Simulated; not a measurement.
# Will it converge? Ni

Ni is taken as an experimental structure (space group Fm-3m), 1 atom in the cell. Source: COD entry 2102278; the sample's temperature and pressure aren't taken into account, and it need not be the stable phase.

```
Ni
1.0
     0.00000    1.76380    1.76380
     1.76380    0.00000    1.76380
     1.76380    1.76380    0.00000
Ni
1
Direct
  0.00000 0.00000 0.00000
```

Atoms are numbered from 1 in the order listed.

These are results of DFT, PBE, PAW, plane waves, scalar-relativistic in a development build ahead of 0.2.0, not measurements.

* Plane-wave cutoff: 420 eV
* k-point mesh: 14×14×14 (Γ-centred)
* Occupations: Fermi–Dirac smearing, 0.1 eV
* Valence electrons: 18
* Spin: collinear, starting moments Ni1 2.00 μB

The total moment includes the space between the atomic spheres.

The starting density is a sum of atomic densities. β is the mixing step of the charge; the magnetisation has a step of its own, which the program sets unless it is named.

A small moment in a metal is sensitive to the mesh and the smearing. With one magnetic atom in the cell its copies can only be parallel; orders in a larger cell may lie lower. Only one magnetic start was run, with no search, so the state need not be the lowest.

Default run: converged in 10 iterations, spin-polarised, site moments Ni1 0.65 μB, total 0.62 μB per cell, no gap on the k-mesh. The search for lower states is off, and runs that name a mixer don't switch to direct minimisation.

Change to Fermi–Dirac width 0.01 eV, no switch to direct minimisation (limit 50 iterations). Does it converge, and to what?

Converged in 12 iterations: free energy shifted by +30.3 meV/atom, zero-width estimate shifted by +2.5 meV/atom, pressure -1.6 GPa against -1.2.

Outcome with Fermi–Dirac width 0.0005 eV, no switch to direct minimisation (limit 50 iterations)?

Not converged after 50 iterations. The residual is still falling at the end, but too slowly: by 4.8 decades in 50 iterations (from 1.4e+00 to 2.2e-05 eV); the run has run out of iterations.

Outcome with Broyden, β 0.4, magnetisation mixing 1.6 (limit 50 iterations)?

Converged in 14 iterations: the same free energy.

Rank these settings by the iterations they needed, fewest first.
A. Broyden, β 0.1, history 8, no preconditioner
B. iteration limit 12
C. Anderson, β 0.5, history 8, no preconditioner
D. default SCF settings
E. Broyden, β 0.7, history 4, no preconditioner

B (9), D (10), E (14), C (15), A (19).

Time and hardware: 8 timed runs behind this (1 unconverged or failed) lasted 1.2 to 3.4 s of wall time each (median 1.6 s), on 2 threads of Arm Neoverse V2. Launch command: `dft run input.yaml --threads 2 --pin off --max-ram 5120MiB --backend cpu --events-out ev --progress --plain --runs-dir out`. The hosts were shared, so the times are rough.
